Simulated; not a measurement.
Method: DFT PBE, scalar-relativistic, plane waves, PAW. All cells share a 420 eV cutoff and Γ-centred k meshes spaced at most about 0.3 Å⁻¹ (2π included). No spin polarisation.

Each guess is relaxed in cell and atoms at zero pressure, on a coarse mesh first where it starts far from rest and then on a converged one. The steps can't lower the symmetry of the start, but it can rise. Energies are static (0 K, no zero-point motion).

This guess for CaSe isn't its lowest structure:

```cif
data_structure
_symmetry_space_group_name_H-M 'P 1'
_symmetry_Int_Tables_number 1
_cell_length_a 3.5016
_cell_length_b 3.5016
_cell_length_c 4.4090
_cell_angle_alpha 90.000
_cell_angle_beta 90.000
_cell_angle_gamma 90.000
_cell_volume 54.06
loop_
_atom_site_label
_atom_site_type_symbol
_atom_site_fract_x
_atom_site_fract_y
_atom_site_fract_z
_atom_site_occupancy
Ca1 Ca 0.50000 0.50000 0.52335 1
Se1 Se 0.50000 0.50000 0.98731 1
```

Task: Where does the relaxation end?

Result: P4mm at 27.0 Å³/atom → P4/mmm at 145.1 Å³/atom. Conventional cell: a = 7.417 Å, c = 5.277 Å. Ca is surrounded by 2 Se at 2.64 Å; around Se lie 2 Ca at 2.64 Å.

```
Ca Se
1.0
     7.41676    0.00000    0.00000
     0.00000    7.41676    0.00000
     0.00000    0.00000    5.27727
Ca Se
1 1
Direct
  0.50000 0.50000 0.50000
  0.50000 0.50000 0.00000
```

Task: How far does this end lie above the lowest form of CaSe relaxed in the same way, and what is that form?

Result: It lies 1.29 eV/atom above the lowest of the 5 forms computed, a structure that the Crystallography Open Database (COD) lists, of the rock salt type. Space group Fm-3m (No. 225), cubic, a = 5.958 Å. Ca is surrounded by 6 Se at 2.98 Å; around Se lie 6 Ca at 2.98 Å. That form has 26.4 Å³/atom and a gap of 2.08 eV on its mesh; the guess's end has 2.10 eV. Counting Se atoms around Ca (those within 1.25 times the shortest such distance or 1.15 times the sum of covalent radii), the guess's end has Ca 2 and the lowest form has Ca 6.

No dispersion correction is applied, so the spacing and binding between layers, chains or molecules are poorly described (P4/mmm), and this can change margins and order among such cells. Kohn–Sham gaps at this level usually fall short of measured ones. Some candidate types were left out of the draw beforehand, so a known form may be missing.
